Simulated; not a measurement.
# Ti₃AlN: stable or not

It was relaxed at this level from a Materials Project cell.

Method: DFT PBE, scalar-relativistic, plane waves, PAW. The final run on the 5-atom cell used 420 eV, a Γ-centred 10×10×10 mesh, 0.10 eV smearing and no spin polarisation.

```cif
data_structure
_symmetry_space_group_name_H-M 'Pm-3m'
_symmetry_Int_Tables_number 221
_cell_length_a 4.1267
_cell_length_b 4.1267
_cell_length_c 4.1267
_cell_angle_alpha 90.000
_cell_angle_beta 90.000
_cell_angle_gamma 90.000
_cell_volume 70.27
loop_
_atom_site_label
_atom_site_type_symbol
_atom_site_symmetry_multiplicity
_atom_site_Wyckoff_symbol
_atom_site_fract_x
_atom_site_fract_y
_atom_site_fract_z
_atom_site_occupancy
Ti1 Ti 3 c 0.50000 0.00000 0.50000 1
Al1 Al 1 a 0.00000 0.00000 0.00000 1
N1 N 1 b 0.50000 0.50000 0.50000 1
```

Energies over the elements count from the elements' standard structures at the same level (N₂ as a molecule), with no fitted energy shifts.

Question: These tests were run: energy against the elements; phonons on a 2×2×2 q mesh; elastic tensor. What do they show?

Answer:

```json
{"test": "energy against the elements", "result": "−0.95 eV/atom"}
{"test": "phonons on a 2×2×2 q mesh", "result": "imaginary modes down to 91i cm⁻¹"}
{"test": "elastic tensor", "result": "least eigenvalue 59 GPa"}
```

It fails one test: phonons on a 2×2×2 q mesh. So it isn't even a local minimum.

The run for the phonons used a 10×10×10 k mesh and Fermi–Dirac smearing of 0.15 eV. The run for the elastic tensor used a 10×10×10 k mesh and Fermi–Dirac smearing of 0.15 eV.

Wall-clock times, where recorded: PBE single point (5 atoms), 1.7 s; PBE cell relaxation (5 atoms), 8.1 s; PBE elastic-constant run (5 atoms), 25 s; PBE phonon run, 5.1 min. They ran on one thread of AMD EPYC 9R45 (Zen 5). Launch command: `dft run input.yaml --threads 1 --pin off --max-ram 2560MiB --backend cpu --events-out ev --progress --plain --runs-dir out`. The times give a sense of scale, and aren't a controlled comparison. The hosts were shared, and the program was a development build.
